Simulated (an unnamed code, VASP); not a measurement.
# One calculation of CuNi, two programs

```
Cu Ni
1.0
     1.25665    0.72553    4.13618
    -1.25665    0.72553    4.13618
     0.00000   -1.45106    4.13618
Cu Ni
1 1
Direct
  0.00000 0.00000 0.00000
  0.50000 0.50000 0.50000
```

The cell comes from a database or a generator and needn't be the stable form of this composition.

Alike in both runs: functional PBE; k mesh 21 × 21 × 21; occupations gaussian, width 0.1 eV; no spin polarisation.

The unnamed code relaxed the structure, and its values are those at the end. VASP's run is a single point on that final structure, the one shown.

```csv
,VASP,unnamed code
version,VASP 6.6.1,unnamed code
potentials or method,"VASP PAW PBE potentials, release 64 (Cu, Ni)","scalar-relativistic, plane waves, PAW"
plane-wave cutoff (eV),520,420
valence electrons in the cell,21,37
```

|  | VASP | unnamed code | unnamed code less VASP |
| --- | --- | --- | --- |
| gap on the k mesh at the Fermi level (eV) | none | none | - |
| pressure (GPa) | 0.6 | 0.0 | -0.58 |

A gap of «none» marks a metal or a gap that the smearing closes. The functional is the same, so the differences come from potentials, cutoffs and numerics. The two sets of potentials don't hold the same shells in valence.

Spin polarisation is off, so any magnetic state and its effect on volume and gap are missing.
